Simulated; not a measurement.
# Convergence of YAu

```xyz
2
Lattice="3.5866 0.0000 0.0000 0.0000 3.5866 0.0000 0.0000 0.0000 3.5866" Properties=species:S:1:pos:R:3 pbc="T T T"
Y     1.7933    1.7933    1.7933
Au    0.0000    0.0000    0.0000
```

Atom numbers follow the list: Y1, Au2.

The cell is the one relaxed in the Materials Project (mp-11261), not relaxed further here; entries there can be hypothetical.

No spin–orbit coupling, which matters for the heavy atoms here.

Computed with an electronic-structure code, DFT, PBE, PAW with the program's default frozen-core files, scalar-relativistic.

The runs use a Γ-centred 10×10×10 k mesh, Fermi–Dirac smearing of 0.03 eV, cutoff 420 eV, no spin polarisation. One setting is then changed at a time.

P includes the program's estimate of the Pulay (finite-basis) term, listed apart; without it the pressure would be far more sensitive to the cutoff.

```json
{"PAW cutoff (eV)": "420 (base)", "free energy less the base's (meV/atom)": "0.0", "P (GPa)": "1.55", "Pulay term in P (GPa)": "0.03"}
{"PAW cutoff (eV)": "150", "free energy less the base's (meV/atom)": "28606", "P (GPa)": "5.25", "Pulay term in P (GPa)": "?"}
{"PAW cutoff (eV)": "200", "free energy less the base's (meV/atom)": "4913", "P (GPa)": "1.83", "Pulay term in P (GPa)": "168.65"}
{"PAW cutoff (eV)": "250", "free energy less the base's (meV/atom)": "691", "P (GPa)": "1.52", "Pulay term in P (GPa)": "34.37"}
{"PAW cutoff (eV)": "300", "free energy less the base's (meV/atom)": "62.0", "P (GPa)": "1.60", "Pulay term in P (GPa)": "?"}
{"PAW cutoff (eV)": "600", "free energy less the base's (meV/atom)": "-1.0", "P (GPa)": "1.55", "Pulay term in P (GPa)": "0.00"}
```

Give the missing entry: row "300", column "Pulay term in P (GPa)".

4.65.

Give the missing entry: row "150", column "Pulay term in P (GPa)".

640.00.

Cost: 6 timed runs behind this (inputs of 2 atoms) needed 2 to 9.2 s of wall time each (median 2.3 s), on one thread (processor not recorded). Launch command: `dft run input.yaml --threads 1 --pin off --max-ram 2048MiB --backend cpu --events-out ev --progress --plain --runs-dir out`. The program was a development build.
